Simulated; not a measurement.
Crystal: EuN.

```
CELL_PARAMETERS angstrom
0.00000 2.50700 2.50700
2.50700 0.00000 2.50700
2.50700 2.50700 0.00000
ATOMIC_POSITIONS crystal
Eu 0.00000 0.00000 0.00000
N 0.50000 0.50000 0.50000
```

Base run:

```yaml
Program: an electronic-structure code
Functional: r2SCAN
Potentials_or_basis: built-in PAW
Cutoff: "500 eV (not typed: the program's choice for these potentials)"
k_mesh: 9 × 9 × 9
Occupations: fermi-dirac, width 0.05 eV
Spin: collinear spin, ferromagnetic start
Starting_moments: "[7.0, 0.0] μB"
```

Its results: band gap on the k mesh none (metal or under the smearing width); pressure 2.1 GPa; net moment 6.00 μB per cell; site moments Eu +6.23; N -0.45 μB.

**Question.** The run is repeated on the same cell with these changes: hubbard terms from none to Eu f U = 8 eV; hubbard projectors from none to ortho-atomic (the default). What comes out?

**Answer.** Band gap on the k mesh none (metal or under the smearing width); pressure 12.6 GPa; net moment 6.00 μB per cell; site moments Eu +6.56; N -0.79 μB.

Caveats: the magnetic or orbital state may not be the lowest; spin-orbit coupling is left out, which moves the levels of the heavy elements; a cell with one magnetic atom can't hold antiferromagnetic order, which such compounds often take; the PAW data sets come from PBE, with cores solved anew for the run's functional, which leaves a small shift of forces and pressure; the density of states is complete only up to the lowest level of the last band computed; without U or exact exchange the f levels are misplaced, which can close gaps and shift moments and volumes (some runs).

Of two timed runs behind this (inputs of 2 atoms), the shorter needed 18 s of wall time and the longer 40 s, on 2 threads of Arm Neoverse V1. Launch command: `dft run input.yaml --threads 2 --pin off --max-ram 5632MiB --backend cpu --events-out ev --progress --plain --runs-dir out`. The hosts were shared with other jobs. The program was a development build.
